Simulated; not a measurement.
# SnAs: work and stress of cleavage

Theory: DFT PBEsol, scalar-relativistic, plane waves, PAW. Settings: plane waves to 420 eV, k-mesh 17×17×6 (Γ-centred), Gaussian smearing 0.15 eV. No spin polarisation. Energies are free energies at this smearing, counted from the undisturbed cell; pressure is positive in compression.

Zero of the scan (relaxed at this level; it needn't be the usual structure):

```
Sn As
1.0
     2.85649   -2.85649    0.00000
     2.85649    0.00000   -2.85649
     5.71298    5.71298    5.71298
Sn As
3 3
Direct
  0.33333 0.33333 0.58332
  0.66667 0.66667 0.24998
  0.00000 0.00000 0.91665
  0.66667 0.66667 0.74998
  0.00000 0.00000 0.41665
  0.33333 0.33333 0.08332
```

The cut lies on the cell's a–b face, a (1 1 1) plane (indices in the standard cell, whose axes needn't be the Cartesian ones shown) of area 14.13 Å², between layers 1.65 Å apart. Vector c is lengthened by d along the normal with the atoms' Cartesian places fixed: one unrelaxed cut a cell. The traction is positive where the two halves pull on each other.

| d (Å) | energy (J/m²) | traction (GPa) |
| --- | --- | --- |
| -0.30 | 0.22 | -15.4 |
| 0.00 | 0.00 | 0.0 |
| 0.25 | 0.11 | 7.7 |
| 0.50 | 0.35 | 10.8 |
| 1.00 | 0.87 | 9.3 |
| 1.50 | 1.25 | 6.0 |
| 2.00 | 1.49 | 3.4 |
| 3.00 | 1.68 | 0.9 |
| 6.00 | 1.74 | 0.0 |

Task: What are the work of separation and the cleavage stress, and do they fit the universal binding curve?

Result: The energy levels off near W ≈ 1.74 J/m² (the traction is down to 0.0 GPa), the energy of the two unrelaxed faces, 0.87 J/m² each on average. The largest sampled traction is 10.8 GPa at d = 0.50 Å, and a parabola through it and its two neighbours peaks at σ_max ≈ 11.4 GPa, d ≈ 0.68 Å. The curve E = W[1 − (1 + d/ℓ)exp(−d/ℓ)] peaks in traction at d = ℓ with σ_max = W/(eℓ); with 1 J/m² per Å = 10 GPa this W and σ_max give ℓ = 0.56 Å. A parabola through that curve at the same three d peaks at 0.64 Å, against 0.68 Å here, a fair fit. Real crystals break at far lower stress, because cracks concentrate it, and on the plane of lowest W, which needn't be this one.

The cut is rigid; relaxing the faces lowers these energies and usually the stresses.

In a metal these slopes depend on the k mesh and the smearing.

Cost: 9 runs of about 19 core-minutes in all, on Arm Neoverse V2 (shared hosts).